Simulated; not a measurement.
# NiPS3: band structure with PBEsol+U

NiPS3:

```
Ni S P
1.0
     2.90977   -5.04202    0.00000
     2.90977    5.04202    0.00000
    -1.92633    0.00000    6.62143
Ni S P
2 6 2
Direct
  0.66687 0.33313 0.00000
  0.33313 0.66687 0.00000
  0.92371 0.57795 0.77077
  0.42205 0.07629 0.22923
  0.73048 0.73048 0.22935
  0.26952 0.26952 0.77065
  0.57795 0.92371 0.77077
  0.07629 0.42205 0.22923
  0.94479 0.94479 0.83512
  0.05521 0.05521 0.16488
```

The cell is a database's computed one.

- Program: an electronic-structure code
- Task: band structure
- Functional: PBEsol
- Potentials or basis: built-in PAW
- Cutoff: 420 eV (not typed: the program's choice for these potentials)
- k mesh: 6 × 6 × 4
- Occupations: fermi-dirac, width 0.05 eV
- Spin: collinear spin, ferromagnetic start
- Starting moments: [1.0, 1.0, 0.0, 0.0, 0.0, 0.0, 0.0, 0.0, 0.0, 0.0] μB
- Hubbard terms: Ni d U = 1 eV
- Path: [["G", "Y", "F", "H", "Z", "I", "F1"], ["H1", "Y1", "X", "G", "N"], ["M", "G"]]
- Points for each segment of the path: 10
- Hubbard projectors: ortho-atomic (the default)
- Double counting: fll (the default)

The pressure is -2.3 GPa, the largest force is 0.286 eV/Å and the band gap on the k mesh is none (metal or under the smearing width). The net moment is 3.92 μB per cell. The absolute moment is 4.05 μB per cell. The site moments are Ni +1.26; S +0.12; P +0.02 μB.

Forces in eV/Å, atoms in the order of the input:
```
Ni   0.000 -0.002  0.000
Ni   0.000  0.002  0.000
S   -0.025 -0.049  0.141
S    0.025 -0.049 -0.141
S   -0.048  0.000 -0.131
S    0.048  0.000  0.131
S   -0.025  0.049  0.141
S    0.025  0.049 -0.141
P   -0.002  0.000  0.286
P    0.002  0.000 -0.286
```

Stress tensor (GPa, compression positive):
```
-2.48  0.00 -0.03
 0.00 -2.52  0.00
-0.03  0.00 -1.83
```

Levels at the corners of the path, in eV from the Fermi level:
Spin up:
```csv
point,band 39,band 40,band 41,band 42,band 43,band 44,band 45,band 46,band 47,band 48
Γ,-1.44,-1.14,-1.05,-0.30,-0.28,1.81,2.34,2.98,3.09,3.43
Y,-1.46,-1.20,-0.91,-0.65,0.00,1.46,1.96,2.69,2.83,3.22
F,-1.54,-1.30,-0.93,-0.76,-0.05,1.64,1.98,2.67,2.92,3.40
H,-1.52,-1.26,-0.63,-0.46,-0.03,1.62,1.99,2.59,2.80,3.27
Z,-1.47,-1.15,-1.02,-0.28,-0.24,1.96,2.40,2.92,3.23,3.41
I,-1.81,-1.52,-1.03,-0.43,-0.35,2.07,2.27,2.87,3.28,3.32
F1,-1.54,-1.30,-0.93,-0.76,-0.05,1.64,1.98,2.67,2.92,3.40
H1,-1.52,-1.26,-0.63,-0.46,-0.03,1.62,1.99,2.59,2.80,3.27
Y1,-1.46,-1.20,-0.91,-0.65,0.00,1.46,1.96,2.69,2.83,3.22
X,-1.63,-1.22,-1.03,-0.25,-0.17,2.03,2.16,2.86,3.11,3.15
Γ,-1.44,-1.14,-1.05,-0.30,-0.28,1.81,2.34,2.98,3.09,3.43
N,-1.70,-1.23,-1.07,-0.50,-0.25,2.06,2.28,2.92,3.15,3.31
M,-1.77,-1.40,-1.07,-0.27,-0.23,2.04,2.15,2.78,3.22,3.24
Γ,-1.44,-1.14,-1.05,-0.30,-0.28,1.81,2.34,2.98,3.09,3.43
```
Spin down:
| point | band 37 | band 38 | band 39 | band 40 | band 41 | band 42 |
| --- | --- | --- | --- | --- | --- | --- |
| Γ | -1.64 | -1.10 | -1.07 | 0.46 | 0.56 | 0.92 |
| Y | -1.47 | -1.40 | -1.00 | 0.23 | 0.58 | 0.71 |
| F | -1.38 | -1.35 | -1.06 | 0.11 | 0.53 | 0.69 |
| H | -1.52 | -1.32 | -1.04 | 0.17 | 0.68 | 0.88 |
| Z | -1.30 | -1.11 | -1.10 | 0.45 | 0.58 | 0.93 |
| I | -1.32 | -1.23 | -1.21 | 0.15 | 0.32 | 0.90 |
| F1 | -1.38 | -1.35 | -1.06 | 0.11 | 0.53 | 0.69 |
| H1 | -1.52 | -1.32 | -1.04 | 0.17 | 0.68 | 0.88 |
| Y1 | -1.47 | -1.40 | -1.00 | 0.23 | 0.58 | 0.71 |
| X | -1.45 | -1.36 | -1.16 | 0.16 | 0.38 | 1.06 |
| Γ | -1.64 | -1.10 | -1.07 | 0.46 | 0.56 | 0.92 |
| N | -1.36 | -1.30 | -1.19 | 0.18 | 0.35 | 0.85 |
| M | -1.36 | -1.25 | -1.24 | 0.17 | 0.30 | 1.00 |
| Γ | -1.64 | -1.10 | -1.07 | 0.46 | 0.56 | 0.92 |

Eigenvalues of the final occupation matrices:
```
  site  spin  trace               eigenvalues
site 1     1   4.92  0.98 0.98 0.98 0.98 0.99
site 1     2   3.70  0.39 0.39 0.97 0.97 0.98
site 2     1   4.92  0.98 0.98 0.98 0.98 0.99
site 2     2   3.70  0.39 0.39 0.97 0.97 0.98
```

It took 32 s on 4 threads of Intel(R) Xeon(R) 6975P-C (Granite Rapids), with other jobs on the host, peak memory 2 GiB.

Caveat: the magnetic or orbital state may not be the lowest; this functional lacks dispersion, which binds the layers, so the pressure and a relaxed spacing across them are unreliable; the PAW data sets come from PBE, with cores solved anew for the run's functional, which leaves a small shift of forces and pressure. The state reached can hang on the start; a lower one may exist.
